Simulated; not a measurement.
Structure: a 14-atom cell of In5AgSe8 (P-42m) from a materials database, at its r2SCAN minimum. Around In lie 4 Se at 2.57–2.67 Å; around In lie 4 Se at 2.62 Å; around Ag lie 4 Se at 2.66 Å; around Se lie 3 In at 2.62–2.67 Å; around Se lie 2 In at 2.57 Å and 1 Ag at 2.66 Å.

Space group P-42m (No. 111). a = 5.839 Å, b = 5.839 Å, c = 11.959 Å, α = 90.00°, β = 90.00°, γ = 90.00°

| atom | site | symmetry | x | y | z |
| --- | --- | --- | --- | --- | --- |
| In | 4m | 2.. | 0.5000 | 0.0000 | 0.2530 |
| In | 1d | -42m | 0.5000 | 0.5000 | 0.0000 |
| Ag | 1c | -42m | 0.0000 | 0.0000 | 0.5000 |
| Se | 4n | ..m | 0.7717 | 0.7717 | 0.1125 |
| Se | 4n | ..m | 0.2709 | 0.7291 | 0.3796 |

The questions ask for values computed with a PAW code on this geometry. The values are computed, non-magnetic, and not measurements.

**Question.** Is there a gap with PBE, and of what kind?

**Answer.** The PBE gap is indirect, 0.33 eV (A to Γ), below the direct gap of 0.44 eV at Γ.

**Question.** What does PBE+SOC give for the gap (4×4×2 mesh)?

**Answer.** The PBE+SOC gap is indirect, 0.33 eV (A to Γ), below the direct gap of 0.38 eV at Γ. The gap differs by 0.00 eV from PBE's.

**Question.** How does the gap change from PBE to r2SCAN (4×4×2)?

**Answer.** r2SCAN gives an indirect gap of 0.66 eV, from A to Γ; the least direct gap is 0.78 eV at Γ. The gap differs by +0.33 eV from PBE's.

**Question.** What does HSE06 give for the gap (4×4×2 mesh)?

**Answer.** HSE06 gives an indirect gap of 1.17 eV, from A to Γ; the least direct gap is 1.27 eV at Γ. The gap differs by +0.84 eV from PBE's.

Only the levels marked +SOC include spin-orbit coupling.

The meshes of the hybrids are coarse, so their gaps aren't converged to the digits shown.

Set aside, since their points miss a band edge that the other levels read or their mesh is too coarse: PBE0.

Timing: 6 timed runs behind this (inputs of 14 atoms) took 12 s to 3.6 min of wall time each (median 20 s), on one NVIDIA H100 GPU, with 2 threads of AMD EPYC 7R13 (Zen 3). Of these: PBE band structure, 12 s; r2SCAN relaxation, 18 s; r2SCAN single point, 18 s; PBE relaxation, 22 s; HSE06 single point, 3.6 min. This isn't a like-for-like benchmark. The hosts were shared with other jobs. The program was a development build.
